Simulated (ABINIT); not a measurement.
The system is CaS (Oldhamite).

```xyz
2
Lattice="0.0000 2.8430 2.8430 2.8430 0.0000 2.8430 2.8430 2.8430 0.0000" Properties=species:S:1:pos:R:3 pbc="T T T"
Ca    0.0000    0.0000    0.0000
S     2.8430    2.8430    2.8430
```

Program: ABINIT 10.8.3 (patched build). Alike in all runs: task band structure; no spin polarisation; cell as given; k mesh 8 × 8 × 8; smearing fermi-dirac 0.05 eV.

Order these runs on this cell by their band gap on the k mesh, lowest first.
A. level PBEsol; potentials or basis PseudoDojo NC SR PBEsol v0.4.1 standard; cutoff (eV) 925
B. level r2SCAN; potentials or basis JTH PAW PBE v2.0; cutoff (eV) 653; fine-grid cutoff 1251.72 eV
C. level TB-mBJ; potentials or basis JTH PAW LDA v2.0; cutoff (eV) 653; fine-grid cutoff 1251.72 eV

A (2.23 eV), B (2.80 eV), C (3.34 eV).

Caveats: the constant c of TB-mBJ comes from the pseudo density here, which moves gaps by up to 0.3 eV between sets of potentials (some runs).

Wall-clock times with 2 atoms in the input: PBEsol band structure, 19 s; r2SCAN band structure, 41 s; TB-mBJ band structure, 76 s. They ran on 4 MPI ranks of Intel Xeon 6975P-C (Granite Rapids). The times give a sense of scale, and aren't a controlled comparison. The hosts were shared with other jobs.
